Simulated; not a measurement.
# CuPd: the effect of target pressure

Crystal: CuPd.

```
Pd Cu
1.0
     1.35458    0.78207    4.21895
    -1.35458    0.78207    4.21895
     0.00000   -1.56413    4.21895
Pd Cu
1 1
Direct
  0.50000 0.50000 0.50000
  0.00000 0.00000 0.00000
```

The cell comes from a database or a generator and needn't be the stable form of this composition.

Alike in all runs:

| Item | Value |
| --- | --- |
| Program | unnamed code |
| Task | relaxation of cell and atoms |
| Functional | r2SCAN |
| Potentials or basis | built-in PAW |
| Cutoff | 500 eV (not typed: the program's choice for these potentials) |
| k mesh | 11 × 11 × 11 |
| Occupations | fermi-dirac, width 0.05 eV |
| Spin | no spin polarisation |

Each run relaxes the cell or the atoms first.

Task: One run gave: relaxed volume 12.70 Å³/atom. Which target pressure did it use?
A. 10 GPa
B. 2 GPa
C. 30 GPa
D. 5 GPa
E. 0 GPa

Result: A.

```csv
target pressure,relaxed volume (Å³/atom)
0 GPa,13.36
2 GPa,13.21
5 GPa,13.00
10 GPa,12.70
20 GPa,12.20
30 GPa,11.79
```

Caveats: the plane-wave basis is chosen anew once the cell has moved, so the energies of steps on either side of that aren't comparable; the PAW data sets come from PBE, with cores solved anew for the run's functional, which leaves a small shift of forces and pressure.

Timing: 6 timed runs behind this (r2SCAN cell relaxation; inputs of 2 atoms) took 19 to 47 s of wall time each (median 43 s), on 2 threads of Arm Neoverse V1. Launch command: `dft run input.yaml --threads 2 --pin off --max-ram 5632MiB --backend cpu --events-out ev --progress --plain --runs-dir out`. The hosts were shared, and the program was a development build.
